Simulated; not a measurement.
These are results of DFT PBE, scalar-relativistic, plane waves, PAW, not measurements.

Settings: cutoff 420 eV, Γ-centred mesh 10×10×6 on the computed 4-atom cell, Gaussian smearing of 0.05 eV; no spin polarisation.

Structure with the computed forces (eV/Å) in the last three columns:

```xyz
4
Lattice="4.1950 0.0000 -0.0739 0.0000 4.5661 0.0000 -0.2246 0.0000 5.8344" Properties=species:S:1:pos:R:3:forces:R:3 pbc="T T T" pressure_GPa=0.86
Ag    3.1859    3.4246    4.4915    0.2060    0.0000   -1.0220
Ag    0.7845    1.1415    1.2690   -0.2060    0.0000    1.0220
Br    0.9856    1.1415    4.6549   -0.0440    0.0000   -1.6380
Br    2.9848    3.4246    1.1055    0.0440    0.0000    1.6380
```

Stress tensor (GPa, compression positive):

```
-0.92  0.00 -0.73
 0.00 -1.89  0.00
-0.73  0.00  5.40
```

This form isn't the usual stable structure of the compound.

Timing: the PBE single point behind this (4 atoms in its input) took 38 s (wall time) on one thread (processor not recorded). The program was a development build.
